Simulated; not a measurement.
TiSe2: relaxation of cell and atoms with revPBE+D3(BJ)

The system is TiSe2.

```
CELL_PARAMETERS angstrom
3.53600 0.00000 0.00000
-1.76800 3.06227 0.00000
0.00000 0.00000 6.00400
ATOMIC_POSITIONS crystal
Se 0.66667 0.33333 0.74480
Se 0.33333 0.66667 0.25520
Ti 0.00000 0.00000 0.00000
```

```json
{
 "Program": "unnamed code",
 "Task": "relaxation of cell and atoms",
 "Functional": "revPBE",
 "Dispersion": "D3(BJ)",
 "Potentials or basis": "built-in PAW",
 "Cutoff": "420 eV (not typed: the program's choice for these potentials)",
 "k mesh": "9 × 9 × 5",
 "Occupations": "fermi-dirac, width 0.05 eV",
 "Spin": "no spin polarisation"
}
```

```json
{
  "Relaxed volume": "19.72 Å³/atom",
  "Relaxed cell": "a = 3.453 Å, b = 3.453 Å, c = 5.732 Å, α = 90.00°, β = 90.00°, γ = 120.00°",
  "Space group after relaxing (to 0.05 Å)": "P-3m1 (No. 164)",
  "Energy gained by relaxing": "24.8 meV/atom",
  "Ionic steps": "6",
  "Pressure after relaxing": "0.0 GPa",
  "Largest force after relaxing": "0.003 eV/Å",
  "Band gap on the k mesh": "none (metal or under the smearing width)"
}
```

Forces on the atoms (eV/Å):
```
Se   0.000  0.000  0.003
Se   0.000  0.000 -0.003
Ti   0.000  0.000  0.000
```

Step by step:
| step | energy change (eV) | largest force (eV/Å) | volume (Å³) |
| --- | --- | --- | --- |
| 1 | 0.0000 | 0.1540 | 65.01 |
| 2 | -0.0268 | 0.6206 | 56.81 |
| 3 | -0.0686 | 0.2081 | 59.48 |
| 4 | -0.0749 | 0.0121 | 59.24 |
| 5 | -0.0750 | 0.0033 | 59.17 |
| 6 | -0.0744 | 0.0031 | 59.17 |

Final structure:
```
CELL_PARAMETERS angstrom
3.45251 0.00000 0.00000
-1.72626 2.98996 0.00000
0.00000 0.00000 5.73197
ATOMIC_POSITIONS crystal
Se 0.66667 0.33333 0.72815
Se 0.33333 0.66667 0.27185
Ti 0.00000 0.00000 0.00000
```

Levels at points of the mesh, in eV from the Fermi level:
```
           k point  band 18  band 19  band 20  band 21  band 22  band 23  band 24  band 25  band 26  band 27
(0.00, 0.00, 0.00)    -2.22    -2.22     0.59     0.60     0.60     0.61     0.70     0.70     3.30     3.30
```

Run time: 30 s on 2 threads of Intel(R) Xeon(R) Processor @ 2.50GHz (Skylake/Cascade Lake) (shared host), peak memory 0.45 GiB.

Caveat: the plane-wave basis is chosen anew once the cell has moved, so the energies of steps on either side of that aren't comparable; the PAW data sets come from PBE, with cores solved anew for the run's functional, which leaves a small shift of forces and pressure.
